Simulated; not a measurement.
**TiAu: the effect of functional**

Crystal: TiAu.

```
CELL_PARAMETERS angstrom
3.29682 0.00000 0.00000
0.00000 3.29682 0.00000
0.00000 0.00000 3.29682
ATOMIC_POSITIONS crystal
Au 0.00000 0.00000 0.00000
Ti 0.50000 0.50000 0.50000
```

Measurements of this composition are mostly on another form, of space group No. 51.

The cell isn't the ideal one: volume scaled by 1.04.

Alike in all runs:

* Program: an electronic-structure code
* Task: single point
* Potentials or basis: all-electron LAPW, scalar-relativistic
* Basis error allowed: 0.001 eV/atom
* k mesh: 8 × 8 × 8
* Occupations: fermi-dirac, width 0.05 eV
* Spin: no spin polarisation

```tsv
functional	cutoff	pressure (GPa)
LDA	237 eV (chosen from the basis error)	?
PBEsol	237 eV (chosen from the basis error)	-9.8
r2SCAN	238 eV (chosen from the basis error)	-7.0
```

Task: What does the run with functional LDA give?

Result: Pressure -13.7 GPa.

Wall-clock times with 2 atoms in the input: LDA single point, 29 s; PBEsol single point, 31 s; r2SCAN single point, 34 s. They ran on one thread of Intel Xeon at 2.5 GHz (Skylake/Cascade Lake). This isn't a like-for-like benchmark. The hosts were shared with other jobs. The program was a development build.
